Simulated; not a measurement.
**BaSrO2 (R-3m), zone-centre modes**

Method: DFT PBEsol, scalar-relativistic, plane waves, PAW. Cutoff 420 eV, Γ-centred 6×6×6 k-points, Gaussian smearing of 0.05 eV. No spin polarisation.

Reference structure (relaxed at this level; it needn't be the usual structure):

```xyz
4
Lattice="1.8722 1.0809 6.1530 -1.8722 1.0809 6.1530 0.0000 -2.1619 6.1530" Properties=species:S:1:pos:R:3 pbc="T T T"
Ba    0.0000    0.0000    0.0000
Sr    0.0000    0.0000    9.2295
O     0.0000    0.0000   13.9366
O     0.0000    0.0000    4.5224
```

Harmonic modes by finite displacements of 0.02 Å, without the LO–TO term.

At this geometry, is the structure stable against these modes?

Yes: no mode is imaginary beyond 10 cm⁻¹, and only the three translations lie near zero.

List the wavenumbers in cm⁻¹.

0, 0, 0, 75, 75, 144, 148, 148, 198, 239, 239, 403.

Cost: 1 run of about 0.57 core-minutes, on Arm Neoverse V2 (shared hosts).